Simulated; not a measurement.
## Quadrupolar parameters in Y2Mn2O7

The cell is a Materials Project structure (computed, not necessarily an observed phase).

```
Y Mn O
1.0
     0.00000    4.95065    4.95065
     4.95065    0.00000    4.95065
     4.95065    4.95065    0.00000
Y Mn O
4 4 14
Direct
  0.62500 0.62500 0.62500
  0.12500 0.62500 0.62500
  0.62500 0.62500 0.12500
  0.62500 0.12500 0.62500
  0.12500 0.12500 0.12500
  0.62500 0.12500 0.12500
  0.12500 0.12500 0.62500
  0.12500 0.62500 0.12500
  0.50000 0.50000 0.50000
  0.75000 0.75000 0.75000
  0.79741 0.79741 0.20259
  0.04741 0.04741 0.45259
  0.20259 0.79741 0.20259
  0.20259 0.79741 0.79741
  0.79741 0.20259 0.20259
  0.79741 0.20259 0.79741
  0.20259 0.20259 0.79741
  0.45259 0.04741 0.04741
  0.04741 0.45259 0.45259
  0.45259 0.45259 0.04741
  0.45259 0.04741 0.45259
  0.04741 0.45259 0.04741
```

Sites (sets of like atoms) are named by element and the number of their first atom in this list.

Level of theory: DFT, r2SCAN, plane waves and PAW, scalar-relativistic, collinear spin, 500 eV cutoff, Γ-centred 4×4×4 k-points, Fermi–Dirac smearing 0.02 eV. Start moments as typed (μB): 3 on each Mn, none on the rest.

C_Q = eQV_zz/h, which is 24.18 MHz for Q = 1 b and V_zz = 10²¹ V/m²; η = (V_xx − V_yy)/V_zz. Directions are in the Cartesian axes of the cell vectors above, for the atom listed; none is given where the gradient is under 0.02 or η is above 0.95.

Task: Give the quadrupolar parameters of the distinct sites.

Result: 

```json
{"site": "Y", "first atom": "1", "first shell": "8 O at 2.14–2.44 Å", "V_zz (10²¹ V/m²)": "-14.01", "η": "0.00", "direction of V_zz (x, y, z)": "0.58 0.58 0.58"}
{"site": "Mn", "first atom": "5", "first shell": "6 O at 1.91 Å", "V_zz (10²¹ V/m²)": "2.51", "η": "0.00", "direction of V_zz (x, y, z)": "0.58 0.58 0.58"}
{"site": "O9", "first atom": "9", "first shell": "4 Y at 2.14 Å", "V_zz (10²¹ V/m²)": "0.00", "η": "–", "direction of V_zz (x, y, z)": "–"}
{"site": "O11", "first atom": "11", "first shell": "2 Mn at 1.91 Å, 2 Y at 2.44 Å", "V_zz (10²¹ V/m²)": "6.96", "η": "0.83", "direction of V_zz (x, y, z)": "0.71 -0.71 0.00"}
```

An axis of threefold or higher order runs through Y and Mn, so V_zz lies along it and η is zero. O9 sits on a cubic site, where every gradient vanishes.

The program didn't check the stability of this electronic state in full, so a lower one may lie near. Without spin–orbit coupling (the program notes it for Y) the gradients can shift by some per cent, and by up to a factor of two, as the program warns. All moments are parallel here, as the start or the cell imposes; many such compounds order antiparallel, where fields and spin densities carried over to other atoms largely cancel. The magnetic order is the one that the run reached from its start moments, not necessarily the measured one.

Hardware: 1 thread of Intel Xeon Platinum 8259CL CPU @ 2.50GHz (Skylake/Cascade Lake) (x86_64; 48 cores open to the job, memory cap 3.0 GiB, no GPU), a shared host with a load of 0.6 a core. Wall time 2.6 min, CPU time 2.6 min, peak memory 1.6 GiB.
